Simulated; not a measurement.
Simulated. Plane-wave DFT: an element X is put into a periodic supercell of the crystal below and the atoms relax. X is one of the candidates, and is told by the neutral defect's formation energy over the elements (uncorrected), its moments where the run had spin, and its relaxed neighbours, eight at most.

```
cell
1.0
     2.7562    1.5913    4.8457
    -2.7562    1.5913    4.8457
     0.0000   -3.1826    4.8457
In O
4 6
Direct
  0.6426 0.6426 0.6426
  0.8574 0.8574 0.8574
  0.3574 0.3574 0.3574
  0.1426 0.1426 0.1426
  0.0459 0.7500 0.4541
  0.7500 0.4541 0.0459
  0.4541 0.0459 0.7500
  0.9541 0.2500 0.5459
  0.5459 0.9541 0.2500
  0.2500 0.5459 0.9541
```

- host atoms in supercell: 40
- functional: PBEsol
- wave cutoff: 420 eV
- k mesh: 2, 2, 2
- k shift: 0.5, 0.5, 0.5 mesh steps
- gaussian smearing: 0.02 eV
- start displacement: 0 angstrom
- electrons started on: no chosen atoms
- candidate elements: C, Al, Sc, Se, Y, Ba
- found formation energy: 4.411 eV
- found largest move from host sites: 0.375 angstrom

```tsv
supercell vector	supercell times a (host cell vectors)	supercell times b (host cell vectors)	supercell times c (host cell vectors)
A	-1	1	1
B	1	-1	1
C	1	1	-1
```

| change element | change kind | change place a (host cell vectors) | change place b (host cell vectors) | change place c (host cell vectors) |
| --- | --- | --- | --- | --- |
| X | on O | 0.0459 | 0.75 | 0.4541 |

| found neighbour element | found neighbour distance (angstrom) |
| --- | --- |
| In | 2.404 |
| In | 2.404 |
| In | 2.518 |
| In | 2.518 |

Which element is X?

Se.

Caveats: the atoms kept the symmetry of the start, so a distorted state could lie lower; the supercell is small.

Run times: 4 timed runs behind this (inputs of 10 to 40 atoms) took 2.1 to 49 s of wall time each, on 8 threads of AMD EPYC 7B13 (Zen 3). Among them: PBEsol single point (40 atoms), 2.1 s; PBEsol cell relaxation (10 atoms), 9.2 s; PBEsol relaxation (40 atoms), 49 s. Launch command: `dft run input.yaml --threads 8 --pin off --max-ram 16384MiB --backend cpu --events-out ev --progress --plain --runs-dir out`. The times give a sense of scale, and aren't a controlled comparison. The machines were shared with other jobs. The program was a development build.
